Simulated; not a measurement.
A plane-wave DFT run (scalar-relativistic PAW potentials unless the input names others): input and command.

```yaml
crystal:
  lattice:
    - [-2.4213561272, 2.4213561272, 5.7215004711]
    - [2.4213561272, -2.4213561272, 5.7215004711]
    - [2.4213561272, 2.4213561272, -5.7215004711]
  atoms:
    - { symbol: Hg, position: [0.1154619002, 0.1154619002, 0.0] }
    - { symbol: Hg, position: [0.8845380998, 0.8845380998, 0.0] }
    - { symbol: Br, position: [0.3438812156, 0.3438812156, 0.0] }
    - { symbol: Br, position: [0.6561187844, 0.6561187844, 0.0] }
basis:
  ecutwfc: 420
  ecutrho_ratio: 8
kpoints:
  mp_grid: { grid: [8, 8, 8] }
hamiltonian:
  xc: pbe
  dispersion: d3bj
scf:
  occupations: { method: gaussian, width: 0.02 }
output:
  forces: true
  eigenvalues: true
  stress: true
relax:
  adjacent_minimum: "off"
  f_tol: 0.01
  max_steps: 30
  cell: { stress_tol: 0.1, fix: [volume] }
```

```bash
dft run input.yaml --threads 1 --pin off --max-ram 2560MiB --backend cpu --events-out ev --progress --plain --runs-dir out
```

Abridged log:
```
Basis set: ecut = 420 eV, 2615 PW (Γ), exchange–correlation on 128×128×128 points (8 copies of the dense FFT grid, shifted against one another)
Bands: 33, of which v1, the nominal top of the filled ones, is band 27 counted from 1 (26 counted from 0)
Symmetry: 16 space group operations
k-points: 59 of 512
SCF iter   1: F=—  HF=-33196.024007 eV  |F-HF|=—  |Δ(HF+E_count)|=         —  Δρ=1.07e-3  dr2=2.34e-3  ethr=1.77e-3  ⟨swp⟩=7.3  Hψ=8700  notcnv=0  defer=2
SCF iter   2: F=—  HF=-33196.026491 eV  |F-HF|=—  |Δ(HF+E_count)|=   2.48e-3  Δρ=5.72e-4  dr2=3.57e-4  ethr=4.33e-6  ⟨swp⟩=3.3  Hψ=4893  notcnv=0  defer=87
SCF iter   3: F=—  HF=-33196.026556 eV  |F-HF|=—  |Δ(HF+E_count)|=   6.55e-5  Δρ=2.46e-4  dr2=6.15e-5  ethr=6.61e-7  ⟨swp⟩=2.0  Hψ=2779  notcnv=0  defer=87
SCF iter   4: F=—  HF=-33196.026473 eV  |F-HF|=—  |Δ(HF+E_count)|=   8.39e-5  Δρ=4.10e-5  dr2=2.23e-6  ethr=1.14e-7  ⟨swp⟩=2.0  Hψ=2926  notcnv=0  defer=87
SCF iter   5: F=—  HF=-33196.026476 eV  |F-HF|=—  |Δ(HF+E_count)|=   3.72e-6  Δρ=1.02e-5  dr2=1.76e-7  ethr=4.13e-9  ⟨swp⟩=2.0  Hψ=2876  notcnv=0  defer=87
SCF iter   6: F=-33196.026477 eV  HF=-33196.026477 eV  |F-HF|=1.94e-8  |Δ(HF+E_count)|=   4.09e-7  Δρ=2.06e-6  dr2=8.74e-9  ethr=1.85e-10  ⟨swp⟩=9.7  Hψ=8784  notcnv=0
SCF 1 converged in 6 iterations: F = -33196.026477 eV  dr2 = 8.74e-9
relax step   1: F+E_penalty+E_count = -33196.02647675 eV  Δ(F+E_penalty+E_count) = +0.000e0 eV  max|allowed force component| = 1.846e-1 eV/Å  Δτ_max = 0.0000 Å  P = -1.824 GPa  Ω = 134.180 Å³  fix = [volume]  reactions: volume -1.824 GPa (6 SCF iters, dr2 threshold 1.00e-7 eV, accepted)
Initial density: handed on by an earlier stage of this run
Initial wavefunctions: those handed on with the density
SCF iter   1: F=—  HF=-33196.030863 eV  |F-HF|=—  |Δ(HF+E_count)|=         —  Δρ=3.17e-3  dr2=8.68e-3  ethr=1.39e-5  ⟨swp⟩=2.9  Hψ=10076  notcnv=0
SCF iter   2: F=—  HF=-33196.028913 eV  |F-HF|=—  |Δ(HF+E_count)|=   1.95e-3  Δρ=1.55e-3  dr2=1.21e-3  ethr=1.39e-5  ⟨swp⟩=2.0  Hψ=3287  notcnv=0
   ...
SCF iter   1: F=—  HF=-33196.037541 eV  |F-HF|=—  |Δ(HF+E_count)|=         —  Δρ=8.00e-5  dr2=3.14e-6  ethr=1.15e-8  ⟨swp⟩=3.0  Hψ=10904  notcnv=0
SCF iter   2: F=—  HF=-33196.037541 eV  |F-HF|=—  |Δ(HF+E_count)|=   5.39e-7  Δρ=4.21e-5  dr2=9.32e-7  ethr=5.81e-9  ⟨swp⟩=1.0  Hψ=1947  notcnv=0
SCF iter   3: F=-33196.037541 eV  HF=-33196.037541 eV  |F-HF|=2.68e-9  |Δ(HF+E_count)|=   1.88e-7  Δρ=3.09e-6  dr2=1.96e-8  ethr=6.84e-11  ⟨swp⟩=4.2  Hψ=9399  notcnv=0
SCF 5 converged in 3 iterations: F = -33196.037541 eV  dr2 = 1.96e-8
relax step   5: F+E_penalty+E_count = -33196.03754068 eV  Δ(F+E_penalty+E_count) = -5.987e-5 eV  max|allowed force component| = 1.310e-3 eV/Å  Δτ_max = 0.0016 Å  P = -1.115 GPa  Ω = 134.180 Å³  energy of the carried Pulay correction = +1.477e-17 eV  fix = [volume]  reactions: volume -1.115 GPa (3 SCF iters, dr2 threshold 3.69e-8 eV, accepted)
Initial wavefunctions: pseudopotential atomic-orbital guess (no wavefunctions were taken with the density)
SCF iter   1: F=—  HF=-33196.037540 eV  |F-HF|=—  |Δ(HF+E_count)|=         —  Δρ=2.72e-5  dr2=1.04e-7  ethr=6.91e-7  ⟨swp⟩=3.7  Hψ=14307  notcnv=0
SCF iter   2: F=—  HF=-33196.037447 eV  |F-HF|=—  |Δ(HF+E_count)|=   9.30e-5  Δρ=1.39e-5  dr2=3.05e-8  ethr=1.93e-10  ⟨swp⟩=3.9  Hψ=4741  notcnv=0
SCF iter   3: F=—  HF=-33196.037458 eV  |F-HF|=—  |Δ(HF+E_count)|=   1.15e-5  Δρ=1.50e-6  dr2=2.26e-9  ethr=5.66e-11  ⟨swp⟩=2.0  Hψ=3392  notcnv=0
SCF iter   4: F=—  HF=-33196.037458 eV  |F-HF|=—  |Δ(HF+E_count)|=   2.36e-8  Δρ=5.85e-7  dr2=4.37e-10  ethr=4.19e-12  ⟨swp⟩=2.4  Hψ=3080  notcnv=0
SCF iter   5: F=-33196.037458 eV  HF=-33196.037458 eV  |F-HF|=3.13e-10  |Δ(HF+E_count)|=  9.53e-10  Δρ=2.08e-7  dr2=7.54e-11  ethr=1.00e-12  ⟨swp⟩=4.9  Hψ=6999  notcnv=0
SCF 6 converged in 5 iterations: F = -33196.037458 eV  dr2 = 7.54e-11
SCF converged after 5 iterations
Free energy (F): -33196.037458 eV
Harris-Foulkes:  -33196.037458 eV  (|F-HF|=3.13e-10)
Internal energy: -33196.037458 eV  (E = F + TS)
E sigma→0 (E₀):  -33196.037458 eV
Fermi energy:    5.621326 eV
  E_disp       = -1.037978  (pairwise vdW)
--- Forces (eV/Å), atoms counted from 1 ---
  atom   1  Hg     0.00000000     0.00000000    -0.00078559
  atom   2  Hg     0.00000000     0.00000000     0.00078559
  atom   3  Br     0.00000000     0.00000000     0.00140010
  atom   4  Br     0.00000000     0.00000000    -0.00140010
--- Stress (GPa, compression-positive) ---
       -1.117990       0.000000       0.000000
        0.000000      -1.117990       0.000000
        0.000000       0.000000      -1.106467
  P = ⅓ Tr σ = -1.1141 GPa (-11.141 kbar)
--- Relaxed structure (5 steps of the walk, 5 accepted, 1 SCFs on fresh bases) ---
  F+E_penalty+E_count = -33196.03745827 eV   max|allowed force component| = 1.400e-3 eV/Å   (the final SCF, on the basis selected at the relaxed cell)
  cell:  # Å, volume = 134.1798 Å³
    - [-2.43512138, 2.43512138, 5.65699827]
    - [2.43512138, -2.43512138, 5.65699827]
    - [2.43512138, 2.43512138, -5.65699827]
  atoms:
    - { symbol: Hg, position: [0.11545419, 0.11545419, 0.0] }
    - { symbol: Hg, position: [0.88454580, 0.88454580, 0.0] }
    - { symbol: Br, position: [0.34288473, 0.34288473, 0.0] }
    - { symbol: Br, position: [0.65711526, 0.65711526, 0.0] }
```

Apart from outputs and empty bands, the input differs from a reference run on usual settings in basis.ecutrho_ratio: not typed → 8. The reference, at the same start, ended its own course with pressure -1.11 GPa, largest force 0.001 eV/Å, gap on the mesh 2.30 eV. This run converged in 30 SCF iterations over all its steps (reference: 30) with an energy at zero smearing 0.01 meV/atom above the reference's, pressure -1.11 GPa, largest force 0.001 eV/Å, gap on the mesh 2.30 eV.

Time: 61 s on 1 thread of Arm Neoverse V2, with other jobs on the host, peak memory 0.67 GiB.